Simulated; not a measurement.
NaLiV₂O₆: what each run costs

Cell: 20 atoms, space group C2/c, a = 6.814 Å, b = 6.814 Å, c = 5.845 Å, α = 97.55°, β = 97.55°, γ = 83.35°.

All runs are DFT with the program on 4 threads of Intel Xeon Platinum 8259CL CPU @ 2.50GHz (Skylake/Cascade Lake) (x86_64; 48 cores open to the job, memory cap 8.0 GiB, no GPU), a shared host.

Question: Rank the runs by wall time, shortest first.
A. dielectric tensor by linear response, PBE, 420 eV, 3×3×4 k-points, fixed occupations
B. relaxation of the ions, PBE, 420 eV, 3×3×4 k-points, smearing 0.02 eV
C. core holes on 5 sites, PBE, 420 eV, 3×3×3 k-points, fixed occupations, 40 atoms

Answer: B (40 s, 1.1 GiB), A (2.9 min, 2.3 GiB), C (6.5 min, 2.9 GiB).
